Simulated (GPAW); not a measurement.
Crystal: MgB2.

```
Mg B
1.0
     3.08500    0.00000    0.00000
    -1.54250    2.67169    0.00000
     0.00000    0.00000    3.52300
Mg B
1 2
Cartesian
  0.0000 0.0000 0.0000
  1.5425 0.8906 1.7615
  0.0000 1.7811 1.7615
```

| Item | Value |
| --- | --- |
| Program | GPAW 26.7.0 |
| Task | relaxation of cell and atoms |
| Functional | PBE |
| Dispersion | D4 |
| Potentials or basis | GPAW PAW data sets (gpaw-data 1.2.1) |
| Cutoff | 800 eV |
| Basis | pw |
| k mesh | 7 × 7 × 5 |
| Occupations | fermi-dirac, width 0.05 eV |
| Spin | no spin polarisation |

At the start: pressure -5.4 GPa; volume 9.68 Å³/atom.

Question: Where does the relaxation end?

Answer: Over 12 steps the energy falls by 5.8 meV/atom and the volume is 9.32 Å³/atom (-3.7 %); space group P6/mmm (No. 191, to 0.05 Å).

Step by step:
| step | energy change (eV) | largest force (eV/Å) | pressure (GPa) | volume (Å³) |
| --- | --- | --- | --- | --- |
| 1 | 0.0000 | 0.0000 | -5.38 | 29.04 |
| 2 | -0.0029 | 0.0000 | -4.92 | 28.94 |
| 3 | -0.0077 | 0.0000 | -4.03 | 28.76 |
| 4 | -0.0127 | 0.0000 | -2.77 | 28.52 |
| 5 | -0.0161 | 0.0000 | -1.23 | 28.23 |
| 6 | -0.0168 | 0.0000 | 0.43 | 27.92 |
| 7 | -0.0169 | 0.0000 | 0.41 | 27.92 |
| 8 | -0.0169 | 0.0000 | 0.39 | 27.93 |
| 9 | -0.0170 | 0.0000 | 0.35 | 27.93 |
| 10 | -0.0171 | 0.0000 | 0.29 | 27.94 |
| 11 | -0.0172 | 0.0000 | 0.23 | 27.95 |
| 12 | -0.0174 | 0.0000 | 0.16 | 27.95 |

Final structure:
```cif
data_structure
_symmetry_space_group_name_H-M 'P 1'
_symmetry_Int_Tables_number 1
_cell_length_a 3.0508
_cell_length_b 3.0508
_cell_length_c 3.4681
_cell_angle_alpha 90.000
_cell_angle_beta 90.000
_cell_angle_gamma 120.000
_cell_volume 27.95
loop_
_atom_site_label
_atom_site_type_symbol
_atom_site_fract_x
_atom_site_fract_y
_atom_site_fract_z
_atom_site_occupancy
Mg1 Mg 0.00000 0.00000 0.00000 1
B1 B 0.66667 0.33333 0.50000 1
B2 B 0.33333 0.66667 0.50000 1
```

Caveat: the real-space grid changes only in steps as the cell moves; pairwise dispersion overbinds metals, which lowers pressure and volume.

Cost: a run of the PBE+D4 cell relaxation behind this (3 atoms in its input) took 2.9 min of wall time on one thread of Arm Neoverse V1. The host was shared with other jobs, which can slow a run.
